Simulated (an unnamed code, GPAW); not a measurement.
This is a calculation of Ta2Se for the unnamed code. Atoms were shifted at random by some hundredths of an Å from the given cell, which wasn't relaxed again for these runs.

File input.yaml:

```yaml
crystal:
  lattice:
    - [3.375, 0.0, 0.0]
    - [0.0, 3.375, 0.0]
    - [0.0, 0.0, 9.832]
  atoms:
    - { symbol: Ta, position: [0.011305, 0.504958, 0.921407] }
    - { symbol: Ta, position: [0.504217, 0.000303, 0.077297] }
    - { symbol: Ta, position: [-0.009895, 0.501141, 0.243108] }
    - { symbol: Ta, position: [0.492634, 0.008203, 0.758703] }
    - { symbol: Se, position: [0.007892, 0.483066, 0.636349] }
    - { symbol: Se, position: [0.494403, -0.010286, 0.370744] }
kpoints:
  mp_grid: { grid: [8, 8, 3] }
scf:
  occupations: { method: fermi_dirac, width: 0.05 }
hamiltonian:
  xc: pbesol
  pseudopotentials: { kind: all_electron, lapw: { basis_error: 0.001 } }
output:
  forces: true
  stress: true
  eigenvalues: true
  populations: true
```

Potentials or basis: all-electron LAPW, scalar-relativistic.

Command:

```sh
$ dft run input.yaml --threads 4 --pin off --max-ram 12288MiB --backend cpu --events-out ev --progress --plain --runs-dir out
```

Q: What does the same run look like in GPAW 26.7.0 (ASE script)? Potentials or basis there: PAW data sets generated for this functional, cutoff 600 eV.

A: As run (cutoffs and basis follow the program's own potentials, and thresholds, step limits or extra output files can differ):

Contents of run.py:

```python
from ase import Atoms
from ase.dft.bandgap import bandgap
from ase.io import write
from ase.units import GPa
from ase.parallel import parprint
from gpaw import GPAW, PW, setup_paths

setup_paths.insert(0, '.')

atoms = Atoms(['Ta', 'Ta', 'Ta', 'Ta', 'Se', 'Se'],
              cell=[[3.375, 0.0, 0.0],
                    [0.0, 3.375, 0.0],
                    [0.0, 0.0, 9.832]],
              scaled_positions=[[0.011305, 0.504958, 0.921407],
                                [0.504217, 0.000303, 0.077297],
                                [-0.009895, 0.501141, 0.243108],
                                [0.492634, 0.008203, 0.758703],
                                [0.007892, 0.483066, 0.636349],
                                [0.494403, -0.010286, 0.370744]],
              pbc=True)

calc = GPAW(mode=PW(600),
            xc='PBEsol',
            kpts={'size': (8, 8, 3), 'gamma': True},
            occupations={'name': 'fermi-dirac', 'width': 0.05},
            nbands=56,
            convergence={'density': 1e-05, 'energy': 1e-05},
            maxiter=150,
            txt='gpaw.txt')
atoms.calc = calc
energy = atoms.get_potential_energy()
forces = atoms.get_forces()
stress = atoms.get_stress()
calc.write('gs.gpw')
write('result.traj', atoms)
parprint(f'Energy: {energy:.6f} eV')
parprint('Forces (eV/A):')
parprint(forces.round(4))
parprint('Stress (GPa):', (stress / GPa).round(3))
parprint('Fermi level:', round(calc.get_fermi_level(), 4), 'eV')
parprint(f'Gap: {bandgap(calc)[0]:.4f} eV, direct: {bandgap(calc, direct=True)[0]:.4f} eV')
```

Potentials or basis: PAW data sets generated in the run's folder for this functional, pw.

Command:

```console
$ gpaw-setup -f PBEsol Se Ta
$ OMP_NUM_THREADS=1 mpirun -n 4 gpaw python run.py
```

Both were run:

|  | unnamed code | GPAW |
| --- | --- | --- |
| Pressure | -2.4 GPa | -2.1 GPa |
| Largest force | 0.630 eV/Å | 0.638 eV/Å |

Where the unnamed code's input types no cutoff or centring, it takes its own default and a Γ-centred mesh.

Pressure is positive in compression.

Wall times with 6 atoms in the input: PBEsol single point in the unnamed code, 8.6 min on 4 threads of Arm Neoverse N1. The hosts were shared with other jobs. The unnamed code was a development build.
